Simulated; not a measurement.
Method: DFT PBE+D3(BJ), scalar-relativistic, plane waves, PAW. All cells share a 420 eV cutoff and Γ-centred k meshes spaced at most about 0.3 Å⁻¹ (about 0.25 or finer for metals, 2π included). No spin polarisation.

Temperature and zero-point effects are left out.

Compare these two cells of TiS2, each relaxed at this level.

A.

```
CELL_PARAMETERS angstrom
3.35906 0.00000 0.00000
-1.67953 2.90903 0.00000
0.00000 0.00000 5.51476
ATOMIC_POSITIONS crystal
Ti 0.00000 0.00000 0.50000
S 0.66667 0.33333 0.75910
S 0.33333 0.66667 0.24090
```

B.

```
CELL_PARAMETERS angstrom
1.67974 0.96980 11.31898
-1.67974 0.96980 11.31898
0.00000 -1.93959 11.31898
ATOMIC_POSITIONS crystal
Ti 0.41806 0.41806 0.41806
Ti 0.58194 0.58194 0.58194
S 0.70924 0.70924 0.70924
S 0.29076 0.29076 0.29076
S 0.12680 0.12680 0.12680
S 0.87320 0.87320 0.87320
```

**Question.** Which form is favoured at zero pressure, and by what margin per atom?

**Answer.** A is lower, by 9 meV/atom. A has the cadmium iodide type, space group P-3m1 (No. 164), 18.0 Å³/atom and no gap on its mesh; B has space group R-3m (No. 166), 18.4 Å³/atom and no gap. Counting S atoms around Ti (those within 1.25 times the shortest such distance or 1.15 times the sum of covalent radii), A and B both have Ti 6. Origin: A, reached from a cell as deposited in COD, among other starts; B, reached from a Materials Project cell (its symmetry changed).

For metals, differences of a few meV/atom aren't resolved. The zero gap of P-3m1, R-3m may come from the functional, which often closes small gaps.
